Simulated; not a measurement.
# GdTaO4: rattling a relaxed structure

It was relaxed at this level from a Materials Project cell.

Computed with DFT PBE, scalar-relativistic, plane waves, PAW. Plane waves to 420 eV, a k mesh through Γ of 6×6×6 on the computed 12-atom cell and Gaussian smearing (0.02 eV); collinear spin from starting moments 7.5 7.5 0.0 0.0 0.0 0.0 0.0 0.0 0.0 0.0 0.0 0.0 μB.

The cell below (12 atoms, space group C2/c (No. 15)) is relaxed within its symmetry.

```cif
data_structure
_symmetry_space_group_name_H-M 'P 1'
_symmetry_Int_Tables_number 1
_cell_length_a 6.6328
_cell_length_b 6.6328
_cell_length_c 5.1230
_cell_angle_alpha 110.302
_cell_angle_beta 110.302
_cell_angle_gamma 115.269
_cell_volume 155.20
loop_
_atom_site_label
_atom_site_type_symbol
_atom_site_fract_x
_atom_site_fract_y
_atom_site_fract_z
_atom_site_occupancy
Gd1 Gd 0.63159 0.36841 0.25000 1
Gd2 Gd 0.36841 0.63159 0.75000 1
Ta1 Ta 0.10068 0.89932 0.25000 1
Ta2 Ta 0.89932 0.10068 0.75000 1
O1 O 0.79103 0.72700 0.79286 1
O2 O 0.27300 0.20897 0.70714 1
O3 O 0.20897 0.27300 0.20714 1
O4 O 0.72700 0.79103 0.29286 1
O5 O 0.36213 0.94717 0.15986 1
O6 O 0.05283 0.63787 0.34014 1
O7 O 0.63787 0.05283 0.84014 1
O8 O 0.94717 0.36213 0.65986 1
```

For the test it was strained at random (σ = 1.5 % a component), the atoms were moved at random (σ = 0.10 Å), and all was relaxed again on a coarse 4×4×4 mesh (in the run’s order of axes) with 0.10 eV smearing, with no symmetry imposed.

Spin–orbit coupling, which can matter for Ta, is left out. The 4f shell of Gd is treated without a Hubbard U, which places its levels poorly. Another magnetic order may lie lower.

Problem. Is the structure stable against such a distortion?

Solution. It returns, within 1 meV/atom of the unmoved cell on that mesh and with the same symmetry when read at 0.1 Å. So it is stable against the distortions that fit this cell and that this random move excites. Modes that don't fit the cell aren't tested.

Wall time of the runs with 12 atoms in the input, where recorded: PBE single point, 20 s; PBE cell relaxation (2 runs), 4.7 to 5.9 min each. They ran on 4 threads of Arm Neoverse V1. Launch command: `dft run input.yaml --threads 4 --pin off --max-ram 8192MiB --backend cpu --events-out ev --progress --plain --runs-dir out`. Each time covers all that its run computed. The hosts were shared with other jobs. The program was a development build.
